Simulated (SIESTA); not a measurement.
Crystal: AlGaAs2.

```
As Ga Al
1.0
     2.00566    1.15797    6.54588
    -2.00566    1.15797    6.54588
     0.00000   -2.31594    6.54588
As Ga Al
2 1 1
Direct
  0.37473 0.37473 0.37473
  0.87516 0.87516 0.87516
  0.49987 0.49987 0.49987
  0.00024 0.00024 0.00024
```

The cell comes from a database or a generator and needn't be the stable form of this composition.

| Item | Value |
| --- | --- |
| Program | SIESTA 5.4.2 |
| Task | single point |
| Functional | PBEsol |
| Potentials or basis | PseudoDojo 0.4 standard (PBEsol files) |
| Basis | DZP (energy shift 0.003 Ry; two zetas on semicore shells) |
| Grid cutoff | 800 Ry |
| Energy shift | 0.003 Ry |
| k mesh | 8 × 8 × 8 |
| Occupations | fermi-dirac, width 0.05 eV |
| Spin | no spin polarisation |

On this cell: pressure 0.6 GPa; largest force 0.019 eV/Å; band gap on the k mesh 0.92 eV, direct.

The same run follows on a disturbed copy (atoms moved at random, drawn with an rms of 0.05 Å):

```
As Ga Al
1.0
     2.00566    1.15797    6.54588
    -2.00566    1.15797    6.54588
     0.00000   -2.31594    6.54588
As Ga Al
2 1 1
Direct
  0.37705 0.38155 0.36531
  0.86285 0.88718 0.87144
  0.50653 0.49403 0.50410
  0.00914 0.98936 0.99722
```

Q: What changes?

A: The energy moves by +16.0 meV/atom; pressure 0.7 GPa; largest force 0.979 eV/Å; band gap on the k mesh 0.66 eV, direct.

Forces in eV/Å, atoms in the order of the input:
```
As   0.482 -0.296  0.024
As   0.807 -0.223  0.284
Ga  -0.767  0.242 -0.558
Al  -0.521  0.276  0.250
```

Stress tensor (GPa, compression positive):
```
 1.58 -1.56  1.12
-1.56  0.37 -0.45
 1.12 -0.45  0.22
```

Caveats: the basis of atomic orbitals isn't converged, which shifts pressures, moduli and gaps.

A k mesh can miss the band edges.

Of two timed runs behind this (PBEsol single point; inputs of 4 atoms), the shorter took 10 min of wall time and the longer 11 min, on one thread of Arm Neoverse V1. Launch command: `siesta AlGaAs2.fdf > AlGaAs2.out 2>&1`. The hosts were shared, so the times are rough.
